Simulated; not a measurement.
TlBiS2: short molecular dynamics at 2600 K

All numbers below come from an electronic-structure code, DFT PBE, scalar-relativistic, plane waves, PAW. Settings: plane waves to 420 eV, k-mesh 3×3×2 (shifted by 0.0, 0.0, 0.5 steps), Fermi–Dirac smearing 0.22 eV. The mesh is coarse. Spin–orbit coupling is left out, which matters for the heavy elements here. No spin polarisation.

16 atoms, starting at 1.10 times the perfect crystal's volume (space group R-3m, the cell as given, not relaxed at this level); constant energy, velocities drawn at 2600 K, fixed cell; 27 steps of 12 fs. The run is short and not equilibrated. The time step is too long for these atoms, so the motion is inaccurate.

First frame:

```
Tl Bi S
1.0
    -8.47316    0.00000    0.00000
    -4.23658   -7.33797    0.00000
    -4.23658   -2.44599    7.52601
Tl Bi S
4 4 8
Direct
  0.00000 0.00000 0.50000
  0.50000 0.00000 0.50000
  0.00000 0.50000 0.50000
  0.50000 0.50000 0.50000
  0.50000 0.50000 0.00000
  0.00000 0.50000 0.00000
  0.50000 0.00000 0.00000
  0.00000 0.00000 0.00000
  0.23760 0.23760 0.78720
  0.73760 0.23760 0.78720
  0.23760 0.73760 0.78720
  0.73760 0.73760 0.78720
  0.76240 0.76240 0.21280
  0.26240 0.76240 0.21280
  0.76240 0.26240 0.21280
  0.26240 0.26240 0.21280
```

| Property | Result |
| --- | --- |
| Mean temperature over the second half | 1079 K |
| Mean pressure over the second half (kinetic part included) | 2.1 GPa |
| Mean potential energy above the perfect crystal (as given, at volume ratio 1; besides heat the difference comes from the volume, 10 % larger, and the crystal's own forces of up to 0.14 eV/Å and pressure of 2.3 GPa; its own run had another smearing, without effect beside its gap) | 189 meV/atom |
| Drift of the conserved energy over the run | 2.9 meV/atom |
| Mean-square drift of Bi from first to last step (mean shift of all atoms removed) | 0.17 Å² |
| Mean-square drift of S from first to last step (mean shift of all atoms removed) | 0.31 Å² |
| Mean-square drift of Tl from first to last step (mean shift of all atoms removed) | 0.69 Å² |

Pair distribution functions g(r), second half of the run, up to half the cell's height:

| r (Å) | Bi-S | S-S | S-Tl | Tl-Tl |
| --- | --- | --- | --- | --- |
| 2.25 | 0.0 | 0.0 | 0.0 | 0.0 |
| 2.35 | 0.0 | 0.0 | 0.1 | 0.0 |
| 2.45 | 1.0 | 0.0 | 0.4 | 0.0 |
| 2.55 | 4.2 | 0.0 | 0.1 | 0.0 |
| 2.65 | 6.3 | 0.0 | 0.6 | 0.0 |
| 2.75 | 4.1 | 0.0 | 2.8 | 0.0 |
| 2.85 | 3.3 | 0.0 | 2.1 | 0.0 |
| 2.95 | 2.9 | 0.0 | 2.2 | 0.0 |
| 3.05 | 3.3 | 0.0 | 1.6 | 0.0 |
| 3.15 | 1.9 | 0.0 | 1.8 | 0.0 |
| 3.25 | 2.3 | 0.3 | 2.4 | 0.0 |
| 3.35 | 1.0 | 0.1 | 1.9 | 1.5 |

Along the run (potential energy from its first value; pressure with the kinetic part):

| t (fs) | T (K) | ΔE_pot (meV/atom) | P (GPa) |
| --- | --- | --- | --- |
| 0.0 | 2600 | 0.0 | -1.2 |
| 12.0 | 2491 | 12.2 | -0.2 |
| 24.0 | 2085 | 63.9 | 1.1 |
| 36.0 | 1695 | 114.1 | 2.1 |
| 48.0 | 1616 | 121.7 | 2.3 |
| 60.0 | 1678 | 112.1 | 1.9 |
| 72.0 | 1587 | 121.5 | 1.3 |
| 84.0 | 1229 | 167.5 | 0.9 |
| 96.0 | 1010 | 198.3 | 0.5 |
| 108.0 | 1217 | 167.4 | -0.1 |
| 120.0 | 1319 | 152.5 | 0.0 |
| 132.0 | 980 | 196.8 | 1.1 |
| 144.0 | 904 | 212.6 | 1.9 |
| 156.0 | 1376 | 144.6 | 1.6 |
| 168.0 | 1407 | 144.3 | 2.0 |
| 180.0 | 1090 | 186.0 | 2.7 |
| 192.0 | 849 | 217.1 | 3.0 |
| 204.0 | 890 | 209.8 | 2.7 |
| 216.0 | 1011 | 193.9 | 2.3 |
| 228.0 | 1027 | 192.9 | 2.1 |
| 240.0 | 991 | 198.1 | 2.1 |
| 252.0 | 991 | 198.0 | 2.1 |
| 264.0 | 1038 | 192.0 | 2.1 |
| 276.0 | 1097 | 184.8 | 2.1 |
| 288.0 | 1147 | 178.5 | 1.9 |
| 300.0 | 1175 | 175.2 | 1.7 |
| 312.0 | 1184 | 174.2 | 1.5 |
| 324.0 | 1209 | 171.5 | 1.5 |

Wall-clock times with 16 atoms in the input: PBE single point, 4.3 s; PBE dynamics run, 2.3 min. They ran on 4 threads (processor not recorded). Launch command: `dft run input.yaml --threads 4 --pin off --max-ram 5120MiB --backend cpu --events-out ev --progress --plain --runs-dir out`. The times give a sense of scale, and aren't a controlled comparison. The program was a development build.
